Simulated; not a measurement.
# NaNiO2 under changes of volume

One of the cells (9.715 Å³/atom); the others are scaled copies at fixed shape and fractional positions:

```
Ni Na O
1.0
     1.47259    0.85020    5.17285
    -1.47259    0.85020    5.17285
     0.00000   -1.70040    5.17285
Ni Na O
1 1 2
Direct
  0.00000 0.00000 0.00000
  0.50000 0.50000 0.50000
  0.73103 0.73103 0.73103
  0.26897 0.26897 0.26897
```

Measurements of this composition are mostly on another form, of space group No. 12.

```yaml
Program: an electronic-structure code
Functional: PBEsol
Potentials_or_basis: built-in PAW
Cutoff: "420 eV (not typed: the program's choice for these potentials)"
k_mesh: 10 × 10 × 10
Occupations: fermi-dirac, width 0.05 eV
Spin: collinear spin, ferromagnetic start
Starting_moments: "[1.0, 0.0, 0.0, 0.0] μB"
```

| volume (Å³/atom) | energy over the lowest point (meV/atom) | pressure (GPa) | largest force (eV/Å) |
| --- | --- | --- | --- |
| 9.132 | 15.20 | 10.1 | 0.158 |
| 9.326 | 5.50 | 5.9 | 0.015 |
| 9.520 | 0.60 | 2.2 | 0.172 |
| 9.715 | 0.00 | -1.2 | 0.315 |
| 9.909 | 3.25 | -4.2 | 0.445 |
| 10.103 | 9.96 | -6.8 | 0.564 |
| 10.297 | ? | ? | ? |

Question: What does the run at 10.297 Å³/atom give?

Answer: Energy over the lowest point 19.71 meV/atom; pressure -9.2 GPa; largest force 0.673 eV/Å.

Worked out: A Birch-Murnaghan fit of order 3 (a polynomial in V^(-2/3)) to the other rows has its minimum at 9.65 Å³/atom with B0 = V·E''(V) = 164 GPa and B' = 4.4 at fixed shape and positions, which overstates the stiffness. It gives 19.75 meV/atom at 10.297 Å³/atom, against the run's 19.71, and -dE/dV = -9.3 GPa, against -9.2.

Energies are extrapolated to zero smearing.

Caveats: a cell with one magnetic atom can't hold antiferromagnetic order, which such compounds often take; the PAW data sets come from PBE, with cores solved anew for the run's functional, which leaves a small shift of forces and pressure.

Time and hardware: 7 timed runs behind this (PBEsol single point; inputs of 4 atoms) needed 4.2 to 5.9 s of wall time each (median 4.5 s), on 2 threads of Intel Xeon 6975P-C (Granite Rapids). Launch command: `dft run input.yaml --threads 2 --pin off --max-ram 5632MiB --backend cpu --events-out ev --progress --plain --runs-dir out`. The hosts were shared, so the times are rough. The program was a development build.
